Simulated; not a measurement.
The system is ScB2.

```xyz
3
Lattice="3.1500 0.0000 0.0000 -1.5750 2.7280 0.0000 0.0000 0.0000 3.5200" Properties=species:S:1:pos:R:3 pbc="T T T"
Sc    0.0000    0.0000    0.0000
B     1.5750    0.9093    1.7600
B     0.0000    1.8187    1.7600
```

Program: an electronic-structure code. Alike in all runs: task band structure; potentials or basis built-in PAW; no spin polarisation; cell as given; k mesh 10 × 10 × 8; cutoff (eV) 420; smearing fermi-dirac 0.05 eV.

Task: Order these runs on this cell by their pressure, lowest first.
A. level PBEsol+U; U Sc d U = 8 eV; hubbard projectors ortho-atomic (the default); double counting fll (the default)
B. level PBEsol
C. level PBEsol+U; U Sc d U = 2 eV; hubbard projectors ortho-atomic (the default); double counting fll (the default)
D. level PBEsol+U; U Sc d U = 4 eV; hubbard projectors ortho-atomic (the default); double counting fll (the default)
E. level PBEsol+U; U Sc d U = 6 eV; hubbard projectors ortho-atomic (the default); double counting fll (the default)

Result: B (-4.9 GPa), C (-2.3 GPa), D (0.4 GPa), E (3.4 GPa), A (6.7 GPa).

Caveats: the PAW data sets come from PBE, with cores solved anew for the run's functional, which leaves a small shift of forces and pressure; U without spin polarisation on a metal has little footing (some runs); the U is typed as a test and isn't derived for this compound (some runs).

Wall time of the runs with 3 atoms in the input: PBEsol band structure, 0.87 s; PBEsol+U band structure (4 runs), 1.2 to 1.5 s each. They ran on 2 threads of AMD EPYC 9R45 (Zen 5). Launch command: `dft run input.yaml --threads 2 --pin off --max-ram 5632MiB --backend cpu --events-out ev --progress --plain --runs-dir out`. This isn't a like-for-like benchmark. The hosts were shared with other jobs. The program was a development build.
